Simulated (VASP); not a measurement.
# Si (Fd-3m) in VASP: a series of runs, part 2 of 2

VASP 6.6.1.

### Step 5. Single point, PBE (grid = ENCUT=350 dk=1.6 cell=3x3x2 ISMEAR=0 SIGMA=0.05 LREAL=Auto EDIFF=1e-06)

Contents of INCAR:

```
SYSTEM = Si
  PREC = Accurate
  ENCUT = 350
  EDIFF = 1E-6
  ISMEAR = 0
  SIGMA = 0.05
  LREAL = Auto
  LASPH = .True.
  NELM = 120
  ALGO = Fast
  ISIF = 2
  LWAVE = .False.
  LCHARG = .False.
  GGA = PE
  NBANDS = 84
  NCORE = 2
  KPAR = 1
```

Contents of KPOINTS:

```
regular mesh
0
Gamma
  1 1 1
  0 0 0
```

Contents of POSCAR:

```
Si
1.0
    0.0000000000      8.1655535595      8.1655535595
    8.1655535595      0.0000000000      8.1655535595
    5.4437023730      5.4437023730      0.0000000000
Si
36
Direct
    0.1666666667      0.1666666667      0.2500000000
    0.1666666667      0.1666666667      0.7500000000
    0.1666666667      0.5000000000      0.2500000000
    0.1666666667      0.5000000000      0.7500000000
    0.1666666667      0.8333333333      0.2500000000
    0.1666666667      0.8333333333      0.7500000000
    0.5000000000      0.1666666667      0.2500000000
    0.5000000000      0.1666666667      0.7500000000
    0.5000000000      0.5000000000      0.2500000000
    0.5000000000      0.5000000000      0.7500000000
    0.5000000000      0.8333333333      0.2500000000
    0.5000000000      0.8333333333      0.7500000000
    0.8333333333      0.1666666667      0.2500000000
    0.8333333333      0.1666666667      0.7500000000
    0.8333333333      0.5000000000      0.2500000000
    0.8333333333      0.5000000000      0.7500000000
    0.8333333333      0.8333333333      0.2500000000
    0.8333333333      0.8333333333      0.7500000000
    0.2500000000      0.2500000000      0.3750000000
    0.2500000000      0.2500000000      0.8750000000
    0.2500000000      0.5833333333      0.3750000000
    0.2500000000      0.5833333333      0.8750000000
    0.2500000000      0.9166666667      0.3750000000
    0.2500000000      0.9166666667      0.8750000000
    0.5833333333      0.2500000000      0.3750000000
    0.5833333333      0.2500000000      0.8750000000
    0.5833333333      0.5833333333      0.3750000000
    0.5833333333      0.5833333333      0.8750000000
    0.5833333333      0.9166666667      0.3750000000
    0.5833333333      0.9166666667      0.8750000000
    0.9166666667      0.2500000000      0.3750000000
    0.9166666667      0.2500000000      0.8750000000
    0.9166666667      0.5833333333      0.3750000000
    0.9166666667      0.5833333333      0.8750000000
    0.9166666667      0.9166666667      0.3750000000
    0.9166666667      0.9166666667      0.8750000000
```

Potentials or basis: VASP PAW PBE potentials, release 64 (Si).

The run is started by

```bash
> cat potpaw_PBE.64/Si/POTCAR > POTCAR
> mpirun -np 4 vasp_std > vasp.out
```

OUTCAR:

```text
SYSTEM = Si
   PREC = Accurate
   ENCUT = 350
   EDIFF = 1E-6
   ISMEAR = 0
   LREAL = Auto
   LASPH = .True.
   NELM = 120
   ISIF = 2
   GGA = PE

 Found      1 irreducible k-points:

 Following reciprocal coordinates:
            Coordinates               Weight
  0.000000  0.000000  0.000000      1.000000
   k-points           NKPTS =      1   k-points in BZ     NKDIM =      1   number of bands    NBANDS=     84
   number of dos      NEDOS =    301   number of ions     NIONS =     36
   total plane-waves  NPLWV = 235200
   dimension x,y,z NGX =    70 NGY =   70 NGZ =   48
   dimension x,y,z NGXF=   140 NGYF=  140 NGZF=   96
   ions per type =              36
[... 163 lines left out ...]
  Total       22.2169692     22.2169692     -4.0810463     14.5341612      3.6634556      3.6634556
  in kB       49.0342755     49.0342755     -9.0071309     32.0778256      8.0854813      8.0854813
  external PRESSURE =      29.6871401 kB  Pullay stress =       0.0000000 kB

 VOLUME and BASIS-vectors are now :
 -----------------------------------------------------------------------------
  energy-cutoff  :      350.00
  volume of cell :      725.93
      direct lattice vectors                 reciprocal lattice vectors
     0.000000000  8.165553559  8.165553559    -0.061232836  0.061232836  0.061232836
     8.165553559  0.000000000  8.165553559     0.061232836 -0.061232836  0.061232836
     5.443702373  5.443702373  0.000000000     0.091849254  0.091849254 -0.091849254

 POSITION                                       TOTAL-FORCE (eV/Angst)
 -----------------------------------------------------------------------------------
      2.72185      2.72185      2.72185        -0.005541     -0.005541     -0.143328
      5.44370      5.44370      2.72185        -0.005541     -0.005541     -0.143328
      5.44370      2.72185      5.44370        -0.005541     -0.005541     -0.143328
      8.16555      5.44370      5.44370        -0.005541     -0.005541     -0.143328
      8.16555      2.72185      8.16555        -0.005541     -0.005541     -0.143328
     10.88740      5.44370      8.16555        -0.005541     -0.005541     -0.143328
[... 28 lines left out ...]
      9.52648      9.52648     14.97018         0.005541      0.005541      0.143328
     12.24833     12.24833     14.97018         0.005541      0.005541      0.143328
 -----------------------------------------------------------------------------------
    total drift:                                0.000000      0.000000      0.000001

  FREE ENERGIE OF THE ION-ELECTRON SYSTEM (eV)
  ---------------------------------------------------
  free  energy   TOTEN  =      -182.0067813057 eV

  energy  without entropy=     -182.0067813057  energy(sigma->0) =     -182.00678131
```

OSZICAR:

```text
N       E                     dE             d eps       ncg     rms          rms(c)
DAV:   1     0.324320419274E+03    0.32432E+03   -0.44417E+04   168   0.104E+03
DAV:   2    -0.145658195694E+03   -0.46998E+03   -0.44920E+03   208   0.172E+02
DAV:   3    -0.184792620185E+03   -0.39134E+02   -0.37651E+02   208   0.422E+01
DAV:   4    -0.186133873415E+03   -0.13413E+01   -0.13288E+01   200   0.892E+00
DAV:   5    -0.186180708621E+03   -0.46835E-01   -0.46590E-01   200   0.157E+00    0.217E+01
RMM:   6    -0.183262017763E+03    0.29187E+01   -0.15592E+00   170   0.288E+00    0.133E+01
RMM:   7    -0.181934405939E+03    0.13276E+01   -0.41138E+00   172   0.491E+00    0.839E-01
RMM:   8    -0.181991924322E+03   -0.57518E-01   -0.41026E-01   184   0.178E+00    0.409E-01
RMM:   9    -0.182003705543E+03   -0.11781E-01   -0.91982E-02   189   0.804E-01    0.404E-01
RMM:  10    -0.182005514728E+03   -0.18092E-02   -0.15179E-02   200   0.369E-01    0.324E-01
RMM:  11    -0.182006771613E+03   -0.12569E-02   -0.60994E-03   185   0.248E-01    0.197E-01
RMM:  12    -0.182006736993E+03    0.34620E-04   -0.13710E-03   193   0.124E-01    0.955E-02
RMM:  13    -0.182006760662E+03   -0.23669E-04   -0.23595E-04   210   0.479E-02    0.126E-01
RMM:  14    -0.182006767966E+03   -0.73042E-05   -0.62174E-05   204   0.206E-02    0.142E-01
RMM:  15    -0.182006770567E+03   -0.26003E-05   -0.56510E-06   149   0.716E-03    0.133E-01
RMM:  16    -0.182006781236E+03   -0.10670E-04   -0.99294E-06   192   0.993E-03    0.117E-01
RMM:  17    -0.182006781306E+03   -0.69322E-07   -0.16179E-06   120   0.351E-03
   1 F= -.18200678E+03 E0= -.18200678E+03  d E =-.226611E-10
```

stdout:

```text
POSCAR found type information on POSCAR Si
 POSCAR found :  1 types and      36 ions
 scaLAPACK will be used
 LDA part: xc-table for (Slater+PW92), standard interpolation
 POSCAR, INCAR and KPOINTS ok, starting setup
 FFT: planning ... GRIDC
 FFT: planning ... GRID_SOFT
 FFT: planning ... GRID
 WAVECAR not read
 entering main loop
```

The run converged, but some of its settings lie outside the range that counts as converged, so its numbers aren't taken as properties of the crystal.

Results:

- Free energy: -182.0068 eV
- Pressure: 3.0 GPa
- Band gap on the k mesh: 0.68 eV

Caveat: the k mesh is coarse (spacing up to 1.00 Å⁻¹), so the values aren't converged; the result breaks the symmetry of the cell; an odd mesh through Γ misses points on the zone boundary, where band edges often lie; the run breaks the cell's symmetry a little.

### Step 6. Single point, PBE (grid = ENCUT=350 dk=0.6 cell=3x3x2 ISMEAR=0 SIGMA=0.05 LREAL=Auto EDIFF=1e-06)

Edit INCAR of step 5 so:

```diff
@@ -15,3 +15,3 @@
   NBANDS = 84
-  NCORE = 2
-  KPAR = 1
+  NCORE = 1
+  KPAR = 2
```

Contents of KPOINTS:

```
regular mesh
0
Gamma
  2 2 2
  0 0 0
```

POSCAR is that of step 5.

Potentials or basis: VASP PAW PBE potentials, release 64 (Si).

The run is started by

```bash
> cat potpaw_PBE.64/Si/POTCAR > POTCAR
> mpirun -np 4 vasp_std > vasp.out
```

These settings aren't checked as converged: the numbers below hold their error.

Results:

- Free energy: -194.4264 eV
- Pressure: 1.3 GPa
- Band gap on the k mesh: 0.72 eV

Caveat: the k mesh is coarse (spacing up to 0.50 Å⁻¹), so the values aren't converged; the result breaks the symmetry of the cell; the run breaks the cell's symmetry a little.
